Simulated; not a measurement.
**Na2Ca2Si3O9, one structure, two calculations**

Cell: a Materials Project structure (computed, not necessarily an observed phase), atoms as given.

Space group R3m:H (No. 160); a = 10.6266, c = 13.4294 Å, γ = 120.00°.

| site | Wyckoff | site symmetry | x | y | z |
| --- | --- | --- | --- | --- | --- |
| Na1 | 9b | .m | 0.1556 | 0.8444 | 0.3298 |
| Na4 | 3a | 3m | 0.0000 | 0.0000 | 0.7546 |
| Ca5 | 9b | .m | 0.8484 | 0.1516 | 0.1633 |
| Ca8 | 3a | 3m | 0.0000 | 0.0000 | 0.9978 |
| Si9 | 9b | .m | 0.1533 | 0.8467 | 0.5661 |
| Si12 | 9b | .m | 0.8486 | 0.1514 | 0.4355 |
| O15 | 9b | .m | 0.1199 | 0.8801 | 0.6768 |
| O18 | 9b | .m | 0.8813 | 0.1187 | 0.3253 |
| O21 | 9b | .m | 0.2398 | 0.7602 | 0.5520 |
| O24 | 9b | .m | 0.7611 | 0.2389 | 0.4484 |
| O27 | 18c | 1 | 0.2509 | 0.2508 | 0.5010 |

One atom of each set is listed; the run and its k-mesh use a cell of 32 atoms with edges of 7.59, 7.59, 7.59 Å.

First run. Computed with an electronic-structure code: DFT, PBE, plane waves and PAW, scalar-relativistic, 420 eV cutoff, Γ-centred 3×3×3 k-points, Fermi–Dirac smearing 0.02 eV.

| site | V_zz (10²¹ V/m²) | η |
| --- | --- | --- |
| Na1 | 0.54 | 0.11 |
| Ca5 | -5.02 | 0.06 |
| Ca8 | -2.91 | 0.00 |
| Si9 | -5.18 | 0.62 |
| Si12 | -4.71 | 0.67 |
| O15 | 4.35 | 0.32 |
| O18 | 4.11 | 0.65 |
| O21 | 3.73 | 0.49 |
| O24 | 3.29 | 0.83 |
| O27 | 8.61 | 0.06 |

Second run. The same atoms and settings, except that the functional is r2SCAN and the cutoff is 500 eV.

(1) Given the first result, estimate the second.

Answers

(1) 

| site | V_zz | η | change of V_zz |
| --- | --- | --- | --- |
| Na1 | 0.59 | 0.13 | +0.05 |
| Ca5 | -5.21 | 0.07 | -0.19 |
| Ca8 | -3.05 | 0.00 | -0.14 |
| Si9 | -5.23 | 0.62 | -0.05 |
| Si12 | -4.77 | 0.66 | -0.06 |
| O15 | 4.16 | 0.37 | -0.19 |
| O18 | 3.92 | 0.67 | -0.19 |
| O21 | 3.60 | 0.54 | -0.13 |
| O24 | 3.23 | 0.79 | -0.06 |
| O27 | 8.56 | 0.06 | -0.05 |

The largest change of V_zz is on O18, from 4.11 to 3.92. In per cent, |V_zz| changes by +10 on Na, +4 to +5 on Ca, +1 on Si, -5 to -1 on O (all sites that start above 0.5). Sites with |V_zz| of 0.02 or less aren't listed.

For the second run: At this cell the principal stresses reach 5 GPa in size with r2SCAN, which can matter for small gradients. The largest force is 0.6 eV/Å, so the atoms aren't at the calculated equilibrium and relaxing them would move these values.

Run times: of two timed runs behind this (inputs of 32 atoms), the shorter needed 77 s of wall time and the longer 2.4 min, on one thread of Arm Neoverse V2. Launch command: `dft run input.yaml --threads 1 --pin off --max-ram 2560MiB --backend cpu --events-out ev --progress --plain --runs-dir out`. The hosts were shared, and the program was a development build.
